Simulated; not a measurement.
**A run on Hf$_{3}$Si$_{2}$ that went wrong**

The input below was meant for crystalline Hf$_{3}$Si$_{2}$, with PBE, plane waves and PAW.

```yaml
crystal:
  lattice:
    - [6.98985191, 0.0, 0.0]
    - [0.0, 6.98985191, 0.0]
    - [0.0, 0.0, 3.66328402]
  atoms:
    - { symbol: Hf, position: [0.67322933, 0.82677067, 0.5] }
    - { symbol: Hf, position: [0.82677067, 0.32677067, 0.5] }
    - { symbol: Hf, position: [0.32677067, 0.17322933, 0.5] }
    - { symbol: Hf, position: [0.17322933, 0.67322933, 0.5] }
    - { symbol: Hf, position: [0.5, 0.5, 0.0] }
    - { symbol: Hf, position: [0.0, 0.0, 0.0] }
    - { symbol: Si, position: [0.62360275, 0.12360275, 0.0] }
    - { symbol: Si, position: [0.87639725, 0.62360275, 0.0] }
    - { symbol: Si, position: [0.12360275, 0.37639725, 0.0] }
    - { symbol: Si, position: [0.37639725, 0.87639725, 0.0] }
basis:
  ecutwfc: 420
kpoints:
  mp_grid: { grid: [6, 6, 10] }
hamiltonian:
  xc: pbe
scf:
  occupations: { method: gaussian, width: 0.1 }
  max_iter: 12
  convergence: { dr2_threshold: "1e-19 eV" }
output:
  forces: true
  stress: true
  eigenvalues: true
```

Command:

```bash
dft run input.yaml --threads 2 --pin off --max-ram 5120MiB --backend cpu --events-out ev --progress --plain --runs-dir out
```

From the log (HF is the Harris–Foulkes energy, dr2 the density residual in eV):

```text
Pseudopotential: Hf, paw, valence charge 26, recommended cutoff 420 eV (normal)
Pseudopotential: Si, paw, valence charge 4, recommended cutoff 420 eV (normal)
Crystal: 10 atoms, lattice volume = 178.981 Å³
Basis set: ecut = 420 eV, 3489 PW (Γ), exchange–correlation on 96×96×50 points (8 copies of the dense FFT grid, shifted against one another)
Bands: 104, of which v1, the nominal top of the filled ones, is band 86 counted from 1 (85 counted from 0)
Symmetry: 16 space group operations
Space group: P4/mbm (ITA 127), of the structure as read, at distance tolerance 5.6e-5 Å
k-points: 60 of 360
Initial density: superposition of atomic densities, corrected by the library's trained network
SCF iter   1: HF=-96879.387714 eV  Δρ=4.14e-3  dr2=9.38e-2
SCF iter   2: HF=-96879.378213 eV  Δρ=2.47e-3  dr2=3.26e-2
SCF iter   3: HF=-96879.373727 eV  Δρ=6.66e-4  dr2=1.18e-3
SCF iter   4: HF=-96879.372218 eV  Δρ=4.11e-4  dr2=4.61e-4
   ...
SCF iter  10: HF=-96879.372103 eV  Δρ=4.22e-7  dr2=3.15e-10
SCF iter  11: HF=-96879.372103 eV  Δρ=1.26e-7  dr2=2.88e-11
SCF iter  12: HF=-96879.372103 eV  Δρ=2.34e-8  dr2=1.09e-12
Error: did not converge after 12 iterations: dr2 = 1.09e-12 (threshold 1.00e-19), under the density mixer `msr1`, which `scf.mixing.algorithm: auto` chose by the deck's other keys (type `scf.mixing.algorithm: msr1` to keep it); raise `scf.max_iter`, which need not help a stalled SCF …
```

Task: Why did this happen?

Result: The fault is an SCF threshold too tight for the iterations allowed. The residual can't fall so far within the iterations allowed. The cure is the default threshold.

Fix:

```diff
 scf:
-  max_iter: 12
-  convergence: { dr2_threshold: "1e-19 eV" }
```

Result of the mended run: a pressure of 1.99 GPa, a largest force of 0.053 eV/Å.

The mended run took 97 s on 2 threads of Intel(R) Xeon(R) Processor @ 2.50GHz (Skylake/Cascade Lake), on a shared host, peak memory 1.1 GiB.